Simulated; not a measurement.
**LiPb: strain and displacement**

```xyz
2
Lattice="3.5220 0.0000 0.0000 0.0000 3.5220 0.0000 0.0000 0.0000 3.5220" Properties=species:S:1:pos:R:3 pbc="T T T"
Li    1.7610    1.7610    1.7610
Pb    0.0000    0.0000    0.0000
```

Atom numbers follow the list: Li1, Pb2.

The cell is COD entry 1522614, as deposited and not checked against the literature; nothing was relaxed. It is an old determination, and later ones may differ.

No spin–orbit coupling, which matters for the heavy atoms here.

Computed with DFT, PBE, all-electron LAPW, scalar-relativistic.

The runs use a Γ-centred 10×10×10 k mesh, Fermi–Dirac smearing of 0.03 eV, basis error target 0.5 meV/atom, no spin polarisation.

The unchanged cell is at 1.36 GPa.

In a metal, stresses and small energies carry noise from the k mesh.

x, y and z are the Cartesian axes of the cell as listed; fractional coordinates follow a strain, and an engineering shear is twice the off-diagonal strain component.

Question: With this change (xy engineering shear strain of -3 %), what becomes of the energy and stress?

Answer: Energy change under 1 meV/atom; stress change (xx, yy, zz, yz, xz, xy) 0.05, 0.05, -0.05, 0.00, 0.00, 0.47 GPa, compression positive.

With z strained by +1 % at fixed volume: energy change under 1 meV/atom; stress change (xx, yy, zz, yz, xz, xy) 0.18, 0.18, -0.27, 0.00, 0.00, 0.00 GPa, compression positive.

Question: With this change (atom 1 (Li) moved by (0.0462, 0.0462, 0.0462) Å), what becomes of the energy and stress and forces?

Answer: Energy change +3 meV/atom; stress change (xx, yy, zz, yz, xz, xy) 0.04, 0.04, 0.04, 0.04, 0.04, 0.04 GPa, compression positive; change of the force on Li1 (-0.073, -0.073, -0.073) eV/Å.

Question: What force constant does this one finite step give for Li1 along its displacement (all its periodic images move with it)?

Answer: k = −ΔF·u/|u|² = 1.59 eV/Å², so the force pulls the atom back.

Cost: 4 timed runs behind this (inputs of 2 atoms) took 15 to 25 s of wall time each, on one thread of Arm Neoverse V2 (where recorded). Launch command: `dft run input.yaml --threads 1 --pin off --max-ram 2048MiB --backend cpu --events-out ev --progress --plain --runs-dir out`. Some hosts were shared with other jobs. The program was a development build.
